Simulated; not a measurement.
The calculation used DFT PBEsol, scalar-relativistic, plane waves, PAW. All cells share a 420 eV cutoff and Γ-centred k meshes spaced at most 0.3 Å⁻¹ (0.19 for metals, 2π included).

All energies are static (0 K, no zero-point motion). The comparison covers the computed candidates alone. For metals, differences of a few meV/atom aren't resolved. Spin–orbit coupling is left out. No run is spin-polarised.

14 distinct structures were compared, and only named types are asked about.

Q: Which is lower for Tl, the simple hexagonal or the omega structure, and by how much?

A: The omega structure, by 70 meV/atom. It takes 28.9 Å³/atom against 29.8.

Q: Which is lower for Tl, the beta-tungsten (A15) or the simple hexagonal structure, and by how much?

A: The beta-tungsten (A15) structure, by 42 meV/atom. It takes 29.0 Å³/atom against 29.8.

Q: Which is lower for Tl, the samarium (9R) or the simple hexagonal structure, and by how much?

A: The samarium (9R) structure, by 80 meV/atom. It takes 28.5 Å³/atom against 29.8.

Timing: 24 of the runs behind this (PBEsol cell relaxation) needed 2.5 s to 3.8 min of wall time each (median 48 s), on 1 to 4 threads of various AMD EPYC and Arm Neoverse processors (where recorded). Some hosts were shared, and the program was a development build.
